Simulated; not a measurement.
**Mn3SnN (R-3m): equation of state**

One table from this session's results is given with a row withheld; the runs are named, their logs left out.

Program: an electronic-structure code. Level of theory: DFT PBE, scalar-relativistic, plane waves, PAW. These are calculated values, not measurements.

These runs use a low cutoff (300 eV) and a coarse mesh on purpose, to show what cheap settings give: their numbers aren't properties of the material.

## Starting point

Symmetry: R-3m, No. 166, trigonal system. Conventional cell: a = 5.565 Å, b = 5.565 Å, c = 7.095 Å, α = 90.00°, β = 90.00°, γ = 120.00°. Mn (site symmetry 2/m) has 2 N at 2.00 Å as nearest neighbours. Sn (site symmetry -3m) has 12 Mn at 2.78 to 2.86 Å as nearest neighbours. N (site symmetry -3m) is surrounded by 6 Mn at 1.99 to 2.00 Å.

As a file:

```cif
data_structure
_symmetry_space_group_name_H-M 'P 1'
_symmetry_Int_Tables_number 1
_cell_length_a 5.7172
_cell_length_b 5.7187
_cell_length_c 5.7187
_cell_angle_alpha 58.229
_cell_angle_beta 58.248
_cell_angle_gamma 58.248
_cell_volume 126.89
loop_
_atom_site_label
_atom_site_type_symbol
_atom_site_fract_x
_atom_site_fract_y
_atom_site_fract_z
_atom_site_occupancy
Mn1 Mn 0.50000 0.00000 0.00000 1
Mn2 Mn 0.00000 0.50000 0.00000 1
Mn3 Mn 0.00000 0.00000 0.50000 1
Sn1 Sn 0.00000 0.00000 0.00000 1
N1 N 0.25000 0.25000 0.25000 1
Mn4 Mn 0.00000 0.50000 0.50000 1
Mn5 Mn 0.50000 0.00000 0.50000 1
Mn6 Mn 0.50000 0.50000 0.00000 1
Sn2 Sn 0.50000 0.50000 0.50000 1
N2 N 0.75000 0.75000 0.75000 1
```

An earlier run at PBE left this cell at 12.689 Å³/atom and -0.01 GPa (4×4×4 mesh). The large moments point both ways and cancel.

Volume factors to run: 0.980, 1.020, 0.960, 1.040.

The first run:

input.yaml reads:

```yaml
crystal:
  lattice:
    - [0.1046692325, 4.0148275281, 4.0148275281]
    - [4.0157651313, 0.107386459, 4.0160139737]
    - [4.0157651313, 4.0160139737, 0.107386459]
  atoms:
    - { symbol: Mn, position: [0.5, 0.0, 0.0], spin: 2.61 }
    - { symbol: Mn, position: [0.0, 0.5, 0.0], spin: 2.61 }
    - { symbol: Mn, position: [0.0, 0.0, 0.5], spin: 2.61 }
    - { symbol: Sn, position: [0.0, 0.0, 0.0] }
    - { symbol: "N", position: [0.2499998865, 0.2500000394, 0.2500000394] }
    - { symbol: Mn, position: [1.0, 0.5, 0.5], spin: -2.61 }
    - { symbol: Mn, position: [0.5, 1.0, 0.5], spin: -2.61 }
    - { symbol: Mn, position: [0.5, 0.5, 1.0], spin: -2.61 }
    - { symbol: Sn, position: [0.5, 0.5, 0.5] }
    - { symbol: "N", position: [0.7500001135, 0.7499999606, 0.7499999606] }
basis:
  ecutwfc: 300
  ecutrho_ratio: 4
kpoints:
  mp_grid: { grid: [4, 4, 4] }
hamiltonian:
  xc: pbe
scf:
  occupations: { method: gaussian, width: 0.05 }
output:
  forces: true
  stress: true
  eigenvalues: true
  populations: true
magnetization:
  spin_polarized: true
relax:
  f_tol: 0.01
  max_steps: 40
  cell: { stress_tol: 0.1, fix: [volume] }
```

On the command line:

```sh
dft run input.yaml --threads 1 --pin off --max-ram 2560MiB --backend cpu --events-out ev --progress --plain --runs-dir out
```

Among the steps run: Scaling the volume by 0.980; Scaling the volume by 1.020; At 0.960 of the relaxed volume; Volume × 1.040.

One of the session's tables, all rows but one given; the rest of the session is left out.

It belongs to the step «Energy and pressure against volume». 

| volume (Å³/atom) | energy (meV/atom) | pressure (GPa) | moment of atom 1 (μB) |
| --- | --- | --- | --- |
| 12.181 | 9.13 | 4.00 | 2.12 |
| 12.435 | 4.94 | 2.24 | 2.27 |
| 12.689 | 0.00 | -0.01 | 2.37 |
| 12.942 | ? | ? | ? |
| 13.196 | 7.59 | -4.07 | 2.53 |

**Question.** Estimate the row for volume (Å³/atom) = 12.942.

Worked estimate for «energy (meV/atom)». A straight line through the neighbours (12.689, 0.00) and (13.196, 7.59) gives 0.00 + (7.59 − 0.00) × (12.942 − 12.689) / (13.196 − 12.689) = 3.79; a parabola fitted to 3 rows on both sides gives 0.88.

The run gave: energy (meV/atom): 1.39; pressure (GPa): -2.19; moment of atom 1 (μB): 2.45. In «energy (meV/atom)» the line misses by +2.40 and the parabola by -0.51.

Caveats from the session: Warnings in the runs' records: cutoff below recommended, anti translation declined, stability check not made.

Run times: 5 of the runs behind this (inputs of 10 atoms) took 2.2 to 5.5 min of wall time each (median 3.2 min), on one thread of Arm Neoverse N1. The hosts were shared with other jobs. The program was a development build.
